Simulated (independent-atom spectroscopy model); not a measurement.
Calculated for a thin film: kinematic factor at the mean atomic weight, Rutherford cross section in the laboratory frame with L'Ecuyer screening, area = atoms × cross section. Energy loss, isotope splitting and nuclear resonances are left out, resolution is ideal, and atoms about as light as the ion give no peak. Conditions: 1 MeV ⁴He ions, scattering angle 150°.

Question: Which composition gives this spectrum?

```tsv
energy (keV)	relative intensity
616	6.7
882	100.0
```

In this model the signal per atom, relative to the largest, is 0.0889 for the peak at 616, 1.00 for the peak at 882.

A. SnP
B. Sn₂P
C. SnP₃
D. Sn₄P₃

Answer: D. Assignments: 616 P, 882 Sn. Intensity over signal per atom gives P 6.7/0.0889 ≈ 75, Sn 100.0/1.00 ≈ 100, in the ratio 3 : 4.
